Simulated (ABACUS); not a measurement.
EuO: single point with PBE

EuO:

```
Eu O
1.0
     0.00000    2.57195    2.57195
     2.57195    0.00000    2.57195
     2.57195    2.57195    0.00000
Eu O
1 1
Direct
  0.00155 0.00861 0.00358
  0.48260 0.48879 0.51450
```

The cell isn't the ideal one: atoms moved at random, drawn with an rms of 0.05 Å.

| Property | Result |
| --- | --- |
| Program | ABACUS 3.10.1 |
| Task | single point |
| Functional | PBE |
| Potentials or basis | PseudoDojo NC SR 0.4.1 PBE standard, lanthanides 3+ (f in core) |
| Cutoff | 1143 eV |
| Density cutoff | 4572 eV |
| Basis | plane waves |
| k mesh | 9 × 9 × 9 |
| Occupations | fermi-dirac, width 0.05 eV |
| Spin | collinear spin, ferromagnetic start |
| Starting moments | [1.0, 1.0] μB |

The largest force is 0.375 eV/Å. The band gap on the k mesh is none (metal or under the smearing width). The net moment is 0.00 μB per cell and the absolute moment is 0.00 μB per cell.

Forces in eV/Å, atoms in the order of the input:
```
Eu  -0.081 -0.073 -0.358
O    0.081  0.073  0.358
```

Levels at points of the mesh, in eV from the Fermi level:
Spin up:
| k point | band 6 | band 7 | band 8 | band 9 | band 10 | band 11 |
| --- | --- | --- | --- | --- | --- | --- |
| (0.00, 0.00, 0.00) | -4.63 | -4.62 | -4.62 | -1.27 | 0.47 | 0.51 |
Spin down:
| k point | band 4 | band 5 | band 6 | band 7 | band 8 | band 9 | band 10 | band 11 | band 12 | band 13 |
| --- | --- | --- | --- | --- | --- | --- | --- | --- | --- | --- |
| (0.00, 0.00, 0.00) | -21.89 | -19.71 | -4.63 | -4.62 | -4.62 | -1.27 | 0.47 | 0.51 | 0.52 | 2.51 |

It took 2.3 min on 4 MPI ranks on Intel(R) Xeon(R) Platinum 8488C (Sapphire Rapids) (shared host), peak memory 0.92 GiB a rank.

Caveat: all typed moments are zero, and the program then starts from 1 μB on every atom; spin-orbit coupling is left out, which moves the levels of the heavy elements; the 4f electrons are frozen in the core as for a trivalent ion, so they carry no moment and show no levels, and Eu and Yb are often divalent. The state reached can hang on the start; a lower one may exist.
